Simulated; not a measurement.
Input and command of a calculation (plane waves; scalar-relativistic PAW potentials unless the input names others):

```yaml
crystal:
  lattice:
    - [0.0, 3.2788487491, 3.2788487491]
    - [3.2788487491, 0.0, 3.2788487491]
    - [3.2788487491, 3.2788487491, 0.0]
  atoms:
    - { symbol: Cd, position: [0.0, 0.0, 0.0] }
    - { symbol: Te, position: [0.25, 0.25, 0.25] }
basis:
  ecutwfc: 500
kpoints:
  mp_grid: { grid: [8, 7, 9] }
hamiltonian:
  xc: r2scan
scf:
  occupations: { method: gaussian, width: 0.02 }
  max_iter: 60
output:
  forces: true
  eigenvalues: true
  stress: true
```

```bash
dft run input.yaml --threads 1 --pin off --max-ram 3072MiB --backend cpu --events-out ev --progress --plain --runs-dir out
```

Abridged log:
```
Warning: crystal.symmetry: narrowed to the stabiliser of the k-point mesh — unitary ops 24 → 1; excluded 23 operations that carry a point of the 8×7×9 mesh (shift [0, 0, 0]) off the mesh (the run samples exactly the mesh kpoints.mp_grid names, as under crystal.symmetry.detect: false, and its converged state has the mesh's symmetry, not the crystal's; ε∞, the Born charges and the force constants of a linear response (`dielectric:` by the response, `phonons.method: dfpt`) are averaged over those of the crystal's operations that the state keeps within a tolerance, where `mesh_tensors`, `unaverage ...
Basis set: ecut = 500 eV, 1807 PW (Γ), exchange–correlation on 144×144×144 points (64 copies of the dense FFT grid, shifted against one another)
Bands: 22, of which v1, the nominal top of the filled ones, is band 18 counted from 1 (17 counted from 0)
Symmetry: 1 space group operations
k-points: 253 of 504 (time reversal used)
SCF iter   1: F=—  HF=-15264.133920 eV  |F-HF|=—  |Δ(HF+E_count)|=         —  Δρ=4.38e-3  dr2=8.47e-3  dr2_τ=1.07e-2  ethr=1.77e-3  ⟨swp⟩=6.2  Hψ=26850  notcnv=0
SCF iter   2: F=—  HF=-15264.139504 eV  |F-HF|=—  |Δ(HF+E_count)|=   5.58e-3  Δρ=2.22e-3  dr2=1.49e-3  dr2_τ=3.31e-4  ethr=2.35e-5  ⟨swp⟩=3.8  Hψ=14034  notcnv=0
SCF iter   3: F=—  HF=-15264.140102 eV  |F-HF|=—  |Δ(HF+E_count)|=   5.97e-4  Δρ=1.02e-3  dr2=3.56e-4  dr2_τ=4.39e-5  ethr=4.15e-6  ⟨swp⟩=2.0  Hψ=8436  notcnv=0
SCF iter   4: F=—  HF=-15264.140283 eV  |F-HF|=—  |Δ(HF+E_count)|=   1.81e-4  Δρ=9.88e-5  dr2=5.60e-6  dr2_τ=3.66e-7  ethr=9.89e-7  ⟨swp⟩=2.0  Hψ=10432  notcnv=0
SCF iter   5: F=—  HF=-15264.140252 eV  |F-HF|=—  |Δ(HF+E_count)|=   3.07e-5  Δρ=2.67e-5  dr2=2.25e-7  dr2_τ=1.88e-8  ethr=1.56e-8  ⟨swp⟩=2.0  Hψ=9833  notcnv=0
SCF iter   6: F=-15264.140252 eV  HF=-15264.140252 eV  |F-HF|=5.69e-9  |Δ(HF+E_count)|=   1.99e-7  Δρ=5.77e-6  dr2=8.27e-9  dr2_τ=1.05e-9  ethr=2.78e-10  ⟨swp⟩=6.8  Hψ=24788  notcnv=0
SCF 1 converged in 6 iterations: F = -15264.140252 eV  dr2 = 8.27e-9
SCF converged after 6 iterations
Free energy (F): -15264.140252 eV
Harris-Foulkes:  -15264.140252 eV  (|F-HF|=5.69e-9)
Internal energy: -15264.140252 eV  (E = F + TS)
E sigma→0 (E₀):  -15264.140252 eV
Fermi energy:    7.299889 eV
--- Forces (eV/Å), atoms counted from 1 ---
  atom   1  Cd    -0.00016960    -0.00041841    -0.00004316
  atom   2  Te     0.00016983     0.00041782     0.00004323
--- Stress (GPa, compression-positive) ---
       -0.000418      -0.000369       0.003532
       -0.000369      -0.003090       0.000700
        0.003532       0.000700      -0.000260
  P = ⅓ Tr σ = -0.0013 GPa (-0.013 kbar)
```

One setting here is unusual or wrong in general: a mesh that breaks the symmetry (kpoints.mp_grid.grid: [8, 8, 8] → [8, 7, 9]). For this cell it did little harm to the result: the run converged in 6 SCF iterations with an energy at zero smearing 0.01 meV/atom below the reference's, pressure 0.00 GPa, largest force 0.000 eV/Å, gap on the mesh 1.17 eV. The program drops the symmetry operations that the mesh breaks, which leaves more k-points to solve, 253 here. A reference run on usual settings, whose relaxation ended at this geometry, converged, and the end of its own relaxation has pressure 0.00 GPa, largest force 0.000 eV/Å, gap on the mesh 1.17 eV.

Time: 32 s on 1 thread of Intel(R) Xeon(R) 6975P-C (Granite Rapids), on a shared host, peak memory 0.9 GiB.